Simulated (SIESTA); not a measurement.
Crystal: PbO (Litharge).

```xyz
4
Lattice="3.9900 0.0000 0.0000 0.0000 3.9900 0.0000 0.0000 0.0000 5.0100" Properties=species:S:1:pos:R:3 pbc="T T T"
Pb    1.9950    0.0000    3.8076
Pb    0.0000    1.9950    1.2024
O     1.9950    1.9950    0.0000
O     0.0000    0.0000    0.0000
```

* Program: SIESTA 5.4.2
* Task: relaxation of cell and atoms
* Functional: PBE
* Potentials or basis: PseudoDojo 0.4 standard (PBE files)
* Basis: TZDP (energy shift 0.002 Ry)
* Grid cutoff: 800 Ry
* Energy shift: 0.002 Ry
* k mesh: 7 × 7 × 6
* Occupations: fermi-dirac, width 0.05 eV
* Spin: no spin polarisation

At the start: pressure 4.8 GPa; volume 19.94 Å³/atom.

Problem. Where does the relaxation end?

Solution. Over 14 steps the energy falls by 21.7 meV/atom and the volume is 22.23 Å³/atom (+11.5 %); space group P4/nmm (No. 129, to 0.05 Å).

Step by step:
| step | energy change (eV) | largest force (eV/Å) | pressure (GPa) | volume (Å³) |
| --- | --- | --- | --- | --- |
| 1 | 0.0000 | 0.3881 | 4.75 | 79.76 |
| 2 | -0.0296 | 0.5839 | 0.36 | 82.05 |
| 3 | -0.0351 | 0.3245 | 1.51 | 81.42 |
| 4 | -0.0625 | 0.1983 | 0.91 | 83.11 |
| 5 | -0.0800 | 0.0330 | 0.14 | 85.86 |
| 6 | -0.0602 | 0.1306 | -0.77 | 89.78 |
| 7 | -0.0801 | 0.0121 | 0.05 | 86.21 |
| 8 | -0.0824 | 0.1856 | 0.86 | 87.04 |
| 9 | -0.0828 | 0.1246 | 0.65 | 86.81 |
| 10 | -0.0860 | 0.0330 | 0.30 | 87.73 |
| 11 | -0.0854 | 0.0997 | -0.10 | 88.87 |
| 12 | -0.0864 | 0.0142 | 0.17 | 88.14 |
| 13 | -0.0831 | 0.0976 | -0.24 | 91.08 |
| 14 | -0.0869 | 0.0146 | 0.06 | 88.92 |

Final structure:
```yaml
crystal:
  lattice:
    - [4.10110, 0.00000, 0.00000]
    - [0.00000, 4.10110, 0.00000]
    - [0.00000, 0.00000, 5.28667]
  atoms:
    - { symbol: Pb, position: [0.50000, 0.00000, 0.77452] }
    - { symbol: Pb, position: [0.00000, 0.50000, 0.22548] }
    - { symbol: O, position: [0.50000, 0.50000, 0.00000] }
    - { symbol: O, position: [0.00000, 0.00000, 0.00000] }
```

Caveat: semicore shells carry a single zeta, which can move pressures by several GPa and volumes by a few percent; the volume moved by +11 % from the deposited cell, more than functionals usually miss; the basis of atomic orbitals isn't converged, which shifts pressures, moduli and gaps.

The PBE cell relaxation behind this (4 atoms in its input) took 48 min of wall time on one thread of Arm Neoverse V1. Command: `siesta < PbO.fdf > PbO.out 2>&1`. The host was shared with other jobs, which can slow a run.
